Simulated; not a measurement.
Runs of the unnamed code on SbAs. Symmetry: R-3m, No. 166, trigonal system. The conventional cell has a = 4.025 Å, b = 4.025 Å, c = 10.837 Å, α = 90.00°, β = 90.00°, γ = 120.00°. Around Sb (site symmetry -3m) lie 6 As at 2.94 Å. Around As (site symmetry -3m) lie 6 Sb at 2.94 Å. Measurements of this composition are mostly on another form, of space group No. 160.

| level | cell | smearing | gap on the mesh (eV) | pressure (GPa) |
| --- | --- | --- | --- | --- |
| PBE | as given | gaussian 0.02 eV | none | -1.3 |
| PBE | as given | gaussian 0.1 eV | none | -1.2 |
| PBEsol | as given | gaussian 0.1 eV | none | -4.2 |
| LDA | as given | tetrahedron | none | (a) |
| PBE | the cell as VASP's run set it | gaussian 0.02 eV | none | -1.3 |

Alike in all rows: task single point; potentials or basis all-electron LAPW, scalar-relativistic; no spin polarisation; k mesh 8 × 8 × 8; cutoff (eV) 205; basis error allowed 0.001 eV/atom.

Estimate the missing entries.

(a) -5.2.

Caveats: with tetrahedron occupations forces and stress needn't match the slope of the energy (some runs).

A k mesh can miss the band edges, and the runs leave out spin-orbit coupling on As, Sb.

A gap of «none» marks a metal or a gap under the smearing width.

Wall-clock times with 2 atoms in the input: PBEsol single point, 16 s; PBE single point (3 runs), 12 to 19 s each; LDA single point, 18 s. They ran on one thread of Arm Neoverse V1 or Arm Neoverse V2. The times give a sense of scale, and aren't a controlled comparison. The hosts were shared, and the unnamed code was a development build.
